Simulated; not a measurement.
# Deforming LaHg

```xyz
2
Lattice="3.8979 0.0000 0.0000 0.0000 3.8979 0.0000 0.0000 0.0000 3.8979" Properties=species:S:1:pos:R:3 pbc="T T T"
La    1.9490    1.9490    1.9490
Hg    0.0000    0.0000    0.0000
```

Atoms are numbered in the order listed.

The cell is the one relaxed in the Materials Project (mp-734), not relaxed further here; entries there can be hypothetical.

Spin–orbit coupling is left out, though it moves levels of the heavy atoms by tenths of an eV or more.

These are results of DFT, PBE, all-electron PAW with datasets made for the crystal, scalar-relativistic, not measurements.

The runs use a Γ-centred 9×9×9 k mesh, Fermi–Dirac smearing of 0.05 eV, cutoff 260 eV (chosen by the program for this cell), no spin polarisation.

The unchanged cell is at 0.84 GPa.

In a metal, stresses and small energies carry noise from the k mesh.

x, y and z are the Cartesian axes of the cell as listed; fractional coordinates follow a strain, and an engineering shear is twice the off-diagonal strain component.

Q: With this change (equal xy, yz and zx engineering shear strains of +2 %), what becomes of the energy and stress?

A: Energy change +3 meV/atom; stress change (xx, yy, zz, yz, xz, xy) 0.05, 0.05, 0.05, -0.46, -0.46, -0.46 GPa, compression positive.

Q: With this change (z strained by -1 % at fixed volume), what becomes of the energy and stress?

A: Energy change under 1 meV/atom; stress change (xx, yy, zz, yz, xz, xy) -0.10, -0.10, 0.18, 0.00, 0.00, 0.00 GPa, compression positive.

With atom 1 (La) moved by (0.0000, 0.0000, 0.0800) Å: energy change +3 meV/atom; stress change (xx, yy, zz, yz, xz, xy) 0.09, 0.09, 0.06, 0.00, 0.00, 0.00 GPa, compression positive; change of the force on La1 (0.000, 0.000, -0.140) eV/Å.

Q: What force constant does this one finite step give for La1 along its displacement (all its periodic images move with it)?

A: k = −ΔF·u/|u|² = 1.76 eV/Å², so the force pulls the atom back.

Run times: 4 timed runs behind this (inputs of 2 atoms) needed 13 to 23 s of wall time each, on one thread of Arm Neoverse V2 (where recorded). Some hosts were shared, so the times are rough. The program was a development build.
